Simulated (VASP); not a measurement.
Input of a VASP 6.6.1 run:

INCAR

```
PREC = Accurate ; ENCUT = 520
EDIFF = 1E-7 ; ISMEAR = 0
SIGMA = 0.1 ; LREAL = F
LASPH = T ; NELM = 60
ALGO = Normal ; ISIF = 2
LWAVE = F ; LCHARG = T
GGA = PE ; IVDW = 12
LELF = T ; LVHAR = T
NBANDS = 18
```

File KPOINTS:

```
Automatic mesh
0
Gamma
  6 6 6
```

POSCAR

```
CuPd
1.0
    2.9880000000      0.0000000000      0.0000000000
    0.0000000000      2.9880000000      0.0000000000
    0.0000000000      0.0000000000      2.9880000000
Cu Pd
1 1
Direct
    0.0000000000      0.0000000000      0.0000000000
    0.5000000000      0.5000000000      0.5000000000
```

Potentials or basis: VASP PAW PBE potentials, release 64 (Cu, Pd).

Run with:

```console
$ cat potpaw_PBE.64/Cu/POTCAR potpaw_PBE.64/Pd/POTCAR > POTCAR
$ mpirun -np 1 vasp_std > vasp.out
```

(1) Predict the band gap on the k mesh.

(2) What does it give for the dispersion energy per atom?

Answers

(1) none (metal or under the smearing width).

(2) -0.619 eV.

The PBE+D3(BJ) single point behind this (2 atoms in its input) took 7.5 s (wall time) on one MPI rank of AMD EPYC 9R45 (Zen 5). The host was shared with other jobs, which can slow a run.
